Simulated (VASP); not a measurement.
TiZn3:

```
Zn Ti
1.0
     3.88083    0.00000    0.00000
     0.00000    3.88083    0.00000
     0.00000    0.00000    3.88083
Zn Ti
3 1
Direct
  0.50000 0.00000 0.50000
  0.50000 0.50000 0.00000
  0.00000 0.50000 0.50000
  0.00000 0.00000 0.00000
```

The cell comes from a database or a generator and needn't be the stable form of this composition.

- Program: VASP 6.6.1
- Task: single point
- Functional: PBEsol
- Potentials or basis: VASP PAW PBE potentials, release 64 (Zn, Ti_sv)
- Cutoff: 900 eV
- k mesh: 9 × 9 × 9
- Occupations: methfessel-paxton, width 0.05 eV
- Spin: no spin polarisation

On this cell: pressure -1.8 GPa; largest force zero by symmetry; band gap on the k mesh none (metal or under the smearing width).

The same run follows on a disturbed copy (grid = ENCUT=900 k=9x9x9 ISMEAR=1 SIGMA=0.05 PREC=Accurate EDIFF=1e-08 LREAL=False ADDGRID=False LASPH=True; atoms moved at random, drawn with an rms of 0.1 Å):

```
Zn Ti
1.0
     3.88083    0.00000    0.00000
     0.00000    3.88083    0.00000
     0.00000    0.00000    3.88083
Zn Ti
3 1
Cartesian
  1.9885 0.0873 1.9739
  1.8361 1.9487 0.0348
  0.0850 1.9937 1.9808
  -0.0244 -0.0725 0.0057
```

Problem. What does the disturbed cell give?

Solution. The energy (extrapolated to zero smearing) moves by +28.6 meV/atom; pressure -1.0 GPa; largest force 0.962 eV/Å; band gap on the k mesh none (metal or under the smearing width).

Forces on the atoms (eV/Å):
```
Zn  -0.161 -0.291 -0.110
Zn   0.575 -0.217 -0.013
Zn  -0.443 -0.412 -0.154
Ti   0.029  0.921  0.277
```

Stress tensor (GPa, compression positive):
```
-1.11 -0.69  0.13
-0.69 -1.51  0.21
 0.13  0.21 -0.26
```

Caveats: the PAW data sets were made with another functional, which shifts forces and pressure a little.

Run times: of two timed runs behind this (PBEsol single point; inputs of 4 atoms), the shorter took 2.4 min of wall time and the longer 17 min, on one MPI rank of Intel Xeon 6975P-C (Granite Rapids). Launch command: `mpirun -np 1 vasp_std > vasp.out`. The hosts were shared with other jobs.
